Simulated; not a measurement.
# Ga2Pt: zone-centre modes under pressure

Ga2Pt, Fm-3m, a = 5.923 Å. The structure is a COD entry; whether it is the stable form wasn't checked. The program: PBEsol, PAW, 420 eV, Γ-centred 12×12×12 mesh on 3 atoms, Fermi-Dirac smearing 0.15 eV; no spin polarisation. Cell and atoms are relaxed at each pressure with the symmetry kept; optical modes at Γ by linear response, in cm⁻¹, matched by rank (the highest 2 distinct ones).

```
P (GPa) V (Å³/atom)     ω1     ω2
      0       17.317  165.6  170.0
      2       17.061  172.2  175.4
      6       16.614      ?      ?
```

Q: Get each mode's Grüneisen parameter γ = −d ln ω/d ln V from the other rows and predict the missing frequencies.

A: ln(V/V0) = 0.0000, -0.0149, -0.0414; a line through ln(ω/ω0) of the 2 known rows gives ω1: γ = 2.623, predicted 184.6, computed 184.1; ω2: γ = 2.099, predicted 185.4, computed 185.3. The worst miss is 0.3 %, or 3 % of the shift under pressure, so a constant γ serves at that level. In a metal these frequencies hang on the mesh and smearing.

Spin–orbit coupling is left out, which can shift energies with elements as heavy as these.

Timing: 3 timed runs behind this (PBEsol phonon) took 59 to 61 s of wall time each, on one thread of Arm Neoverse V2. Launch command: `dft run input.yaml --threads 1 --pin off --max-ram 3072MiB --backend cpu --events-out ev --progress --plain --runs-dir out`. The hosts were shared, and the program was a development build.
